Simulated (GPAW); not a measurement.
# InAs (P6_3mc) in GPAW: single point with SCAN

Aim: the single point of InAs with SCAN.

Program: GPAW 26.7.0. These are calculated values, not measurements. Logs are shortened: lines on timing, memory, paths and dates and some standing lists are left out, and cuts for length are marked. The log counts tension as positive stress, the text compression.

### Step 1. The crystal as given

It takes space group P6_3mc (No. 186, hexagonal). The conventional cell has a = 4.311 Å, b = 4.311 Å, c = 7.089 Å, α = 90.00°, β = 90.00°, γ = 120.00°. In (site symmetry 3m) is surrounded by 4 As at 2.64 to 2.65 Å. As (site symmetry 3m) has 4 In at 2.64 to 2.65 Å as nearest neighbours.

Measurements of this composition are mostly on another form, of space group No. 216.

### Step 2. Single point, SCAN

run.py reads:

```python
from ase.dft.bandgap import bandgap
from ase.io import read, write
from ase.units import GPa
from gpaw import GPAW, PW

atoms = read('InAs.cif')

calc = GPAW(mode=PW(500),
            xc='MGGA_X_SCAN+MGGA_C_SCAN',
            kpts={'size': (6, 6, 3), 'gamma': True},
            occupations={'name': 'fermi-dirac', 'width': 0.05},
            nbands=31,
            convergence={'density': 1e-05, 'energy': 1e-05},
            maxiter=80,
            txt='gpaw.txt')
atoms.calc = calc
energy = atoms.get_potential_energy()
forces = atoms.get_forces()
stress = atoms.get_stress()
calc.write('gs.gpw')
write('result.traj', atoms)
print(f'Energy: {energy:.6f} eV')
print('Forces (eV/A):')
print(forces.round(4))
print('Stress (GPa):', (stress / GPa).round(3))
print('Fermi level:', round(calc.get_fermi_level(), 4), 'eV')
print(f'Gap: {bandgap(calc)[0]:.4f} eV, direct: {bandgap(calc, direct=True)[0]:.4f} eV')
```

InAs.cif reads:

```cif
data_InAs
_cell_length_a 4.31139970
_cell_length_b 4.31139970
_cell_length_c 7.08878558
_cell_angle_alpha 90.00000000
_cell_angle_beta 90.00000000
_cell_angle_gamma 120.00000000
_space_group_name_H-M_alt 'P1'
_space_group_name_Hall 'P 1'
_space_group_IT_number 1
loop_
_space_group_symop_operation_xyz
'x,y,z'
loop_
_atom_site_label
_atom_site_type_symbol
_atom_site_symmetry_multiplicity
_atom_site_Wyckoff_symbol
_atom_site_fract_x
_atom_site_fract_y
_atom_site_fract_z
_atom_site_occupancy
In1 In 1 a 0.3333333333 0.6666666667 0.0005881400 1
In2 In 1 a 0.6666666667 0.3333333333 0.5005881400 1
As1 As 1 a 0.3333333333 0.6666666667 0.3749118600 1
As2 As 1 a 0.6666666667 0.3333333333 0.8749118600 1
```

Potentials or basis: GPAW PAW data sets (gpaw-data 1.2.1), pw.

Launch:

```bash
$ OMP_NUM_THREADS=1 python run.py
```

gpaw.txt:

```text
__  _  _
 | _ |_)|_||  |
 |__||  | ||/\| - 26.7.0

Input parameters:
  mode=PW(ecut=500.0),
  convergence={'density': 1e-05, 'energy': 1e-05},
  kpts=MonkhorstPack(size=(6, 6, 3), gamma=True),
  maxiter=80,
  nbands=31,
  occupations=Occupations(name='fermi-dirac', width=0.05),
  xc=XC(name='MGGA_X_SCAN+MGGA_C_SCAN')

Diagonalizing LCAO Hamiltonian
Converting LCAO to pw mode

            As

        As  In

        In

Atoms  # Å, Bohr magnetons
|   | symbol |         x |        y |        z |    initial magnetic moments |
|---|--------|-----------|----------|----------|-----------------------------|
| 0 |     In | -0.000000 | 2.489188 | 0.004169 | ( 0.0000,  0.0000,  0.0000) |
| 1 |     In |  2.155700 | 1.244594 | 3.548562 | ( 0.0000,  0.0000,  0.0000) |
| 2 |     As | -0.000000 | 2.489188 | 2.657670 | ( 0.0000,  0.0000,  0.0000) |
| 3 |     As |  2.155700 | 1.244594 | 6.202063 | ( 0.0000,  0.0000,  0.0000) |

Unit cell  # Å
| periodic |         x |        y |        z |  lengths |     angles |
|----------|-----------|----------|----------|----------|------------|
|      yes |  4.311400 | 0.000000 | 0.000000 | 4.311400 |  90.000000 |
|      yes | -2.155700 | 3.733782 | 0.000000 | 4.311400 |  90.000000 |
|      yes |  0.000000 | 0.000000 | 7.088786 | 7.088786 | 120.000000 |

Number of symmetries: 6
Symmetry operations  # r_c * U_cc + t_c -> r_c
|   | kind |            matrix            |
|---|------|------------------------------|
| 0 |  σ   |  1, 1, 0,  0,-1, 0,  0, 0, 1 |
| 1 |  E   |  1, 0, 0,  0, 1, 0,  0, 0, 1 |
| 2 |  C3  |  0, 1, 0, -1,-1, 0,  0, 0, 1 |
| 3 |  σ   |  0,-1, 0, -1, 0, 0,  0, 0, 1 |
| 4 |  σ   | -1, 0, 0,  1, 1, 0,  0, 0, 1 |
| 5 |  C3  | -1,-1, 0,  1, 0, 0,  0, 0, 1 |

BZ-sampling:
  Number of BZ points: 108
  Number of IBZ points: 17

  Monkhorst-Pack size: [6, 6, 3]
  Monkhorst-Pack shift: [0.08333333333333333, 0.08333333333333333, 0.0]

K-points  # in reciprocal-cell coordinates
|     |                                coordinates |     weight |
|-----|--------------------------------------------|------------|
|   0 | (  0.00000000,   0.00000000,   0.00000000) | 0.00925926 |
|   1 | (  0.00000000,   0.00000000,   0.33333333) | 0.01851852 |
|   2 | (  0.16666667,   0.00000000,  -0.33333333) | 0.05555556 |
|   3 | (  0.16666667,   0.00000000,   0.00000000) | 0.05555556 |
|   4 | (  0.16666667,   0.00000000,   0.33333333) | 0.05555556 |
|   5 | (  0.33333333,  -0.16666667,   0.00000000) | 0.05555556 |
|   6 | (  0.33333333,  -0.16666667,   0.33333333) | 0.11111111 |
|   7 | (  0.33333333,   0.00000000,  -0.33333333) | 0.05555556 |
|   8 | (  0.33333333,   0.00000000,   0.00000000) | 0.05555556 |
|   9 | (  0.33333333,   0.00000000,   0.33333333) | 0.05555556 |
| ... |                                            |            |
|  16 | (  0.50000000,   0.50000000,   0.33333333) | 0.05555556 |

Plane wave coefficients: 2913
Cutoff: 500.0 eV

Spin-components: 1 (collinear spins)
Bands:           31
Projectors:      22
Spin-degeneracy: 2
Datatype:        complex128

Density:
  Valence electrons: 36.0
  Components: 1
  Grid points: [24 24 40]
  Charge: 0.0  # |e|

Potential:
  Grid points: [24 24 40]

species:
  In:
    name:    Indium
    Z:       49.0
    valence: 13
    core:    36
    charge:  0.0  # [|e|]
    compensation charges:
      type: gauss
      rc: 0.36  # [Å]
      lmax: 2
    cutoffs:
      filter: 2.09  # [Å]
      core: 2.48  # [Å]
    projectors
    | kind |    occ | energy [eV] | rcut [Å] |
    |------|--------|-------------|----------|
    |   5s |  2.000 |      -8.203 |    1.185 |
    |   5p |  1.000 |      -2.521 |    1.244 |
    |   4d | 10.000 |     -18.629 |    1.148 |
    |    s |        |      19.008 |    1.185 |
    |    p |        |      24.691 |    1.244 |
    |    d |        |       8.583 |    1.148 |

    Using partial waves for In as LCAO basis

  As:
    name:    Arsenic
    Z:       33.0
    valence: 5
    core:    28
    charge:  0.0  # [|e|]
    compensation charges:
      type: gauss
      rc: 0.33  # [Å]
      lmax: 2
    cutoffs:
      filter: 1.87  # [Å]
      core: 2.96  # [Å]
    projectors
    | kind |    occ | energy [eV] | rcut [Å] |
    |------|--------|-------------|----------|
    |   4s |  2.000 |     -14.487 |    1.058 |
    |   4p |  3.000 |      -5.196 |    1.058 |
    |    s |        |      12.725 |    1.058 |
    |    p |        |      22.016 |    1.058 |
    |    d |        |       0.000 |    1.058 |

    Using partial waves for As as LCAO basis

Reference energy: -442956.786521  # eV

eigensolver:
  PPCG
  Converge bands: occupied
  niter=2

density mixing:
  MSR1-Mixer
  Pratt-step length: 0.05
  Maximum mixing coefficient: 0.75
  Old densities: 10
  SVD Regularization: 0.005
  Good broyden scale: 1.0
  Trust region scale: 1.0
  Backstep threshold: 4.0
  History deletion threshold: 6.0
  Fourier metric: weight=20.0, sigma=0.015

occupation numbers:
  Fermi-Dirac:
    width: 0.0500  # eV

poisson solver:
  ecut: 4000.0  # eV

xc functional:
  name: MGGA_X_SCAN+MGGA_C_SCAN with 2 nearest neighbor stencil

convergence criteria:
- Maximum integral of absolute [dens]ity change: 1e-05 electrons / valence electron
- Maximum [total energy] change in last 3 cyles: 1e-05 eV / valence electron
- Maximum integral of absolute [eigenst]ate change: 4e-08 eV^2 / valence electron
maximum number of iterations: 80

SCF iterations
|iter     | |      energy | eigst |  dens |
|---------|-|-------------|-------|-------|
|iter:   1| |  -98.472651 | -0.38 |       |
|iter:   2| |  -95.007325 | -1.36 | -1.20 |
|iter:   3| |  -94.930977 | -1.58 | -1.23 |
|iter:   4| |  -94.970268 | -2.04 | -1.66 |
|iter:   5| |  -94.979834 | -2.83 | -2.10 |
|iter:   6| |  -94.981078 | -4.57 | -2.62 |
|iter:   7| |  -94.981175 | -5.23 | -3.27 |
|iter:   8| |  -94.981179c| -6.49 | -4.01 |
|iter:   9| |  -94.981179c| -7.51c| -4.40 |
|iter:  10| |  -94.981179c| -8.33c| -4.73 |
|iter:  11| |  -94.981179c| -8.26c| -5.18c|

Converged in 11 steps
Energy contributions relative to reference atoms: (reference = -442956.786521)

Energy contributions:
  Kinetic:          56.358410
  Coulomb:         -51.865974
  Zero:              0.076533
  External:          0.000000
  Xc:              -99.549212
  Entropy:          -0.001874
  Spinorbit:         0.000000
  ----------------------------
  Free energy:     -94.982116
  Extrapolated:    -94.981179

dipole moment: (0.000006, -0.000016, -20.083227)  # |e|*Ang

Fermi level: 4.357
Eigenvalues  # (at kpt = [0.000, 0.000, 0.000])
| band index |      eig [eV] | occ [0-2] |
|------------|---------------|-----------|
|          0 |       -10.500 |     2.000 |
|        ... |               |           |
|         11 |        -6.380 |     2.000 |
|         12 |        -1.513 |     2.000 |
|         13 |         3.278 |     2.000 |
|         14 |         3.278 |     2.000 |
|         15 |         4.164 |     1.959 |
|         16 |         4.278 |     1.662 |
[... 8 lines left out ...]
|         25 |        11.826 |     0.000 |
|         26 |        12.228 |     0.000 |
|        ... |               |           |
|         30 |        14.205 |     0.000 |

No gap
No difference between direct/indirect transitions

Forces  # eV/Ang
|        x |       y |        z |
|----------|---------|----------|
|  0.00000 | 0.00000 |  0.01417 |  # In   0
|  0.00000 | 0.00000 |  0.01392 |  # In   1
|  0.00000 | 0.00000 | -0.01497 |  # As   2
| -0.00000 | 0.00000 | -0.01478 |  # As   3

Stress tensor  # eV/Ang^3
|         x |         y |         z |
|-----------|-----------|-----------|
|  0.006486 | -0.000000 | -0.000000 |
| -0.000000 |  0.006486 | -0.000000 |
| -0.000000 | -0.000000 |  0.006345 |

# Writing to gs.gpw (mode='')
```

stdout:

```text
Energy: -94.981179 eV
Forces (eV/A):
[[ 0.      0.      0.0142]
 [ 0.      0.      0.0139]
 [ 0.      0.     -0.015 ]
 [-0.      0.     -0.0148]]
Stress (GPa): [ 1.039  1.039  1.017 -0.    -0.    -0.   ]
Fermi level: 4.3573 eV
Gap: 0.0000 eV, direct: 0.0000 eV
```

Run time: 1.8 min. Hardware: 1 thread of Arm Neoverse V1, shared host; peak memory 0.33 GiB.

What came out:

| Property | Result |
| --- | --- |
| Free energy | -94.9821 eV |
| Pressure | -1.0 GPa |
| Largest force | 0.015 eV/Å |
| Band gap on the k mesh | none (metal or under the smearing width) |

Forces on the atoms (eV/Å):
```
In   0.000  0.000  0.014
In   0.000  0.000  0.014
As   0.000  0.000 -0.015
As   0.000  0.000 -0.015
```

Caveat: the cutoff is short for stress and forces, so pressures can be off by a GPa or more; the PAW data sets were made with another functional, which shifts forces and pressure a little; this crystal is a semiconductor, whose small gap the functional closes, so the metal is an error of the method.
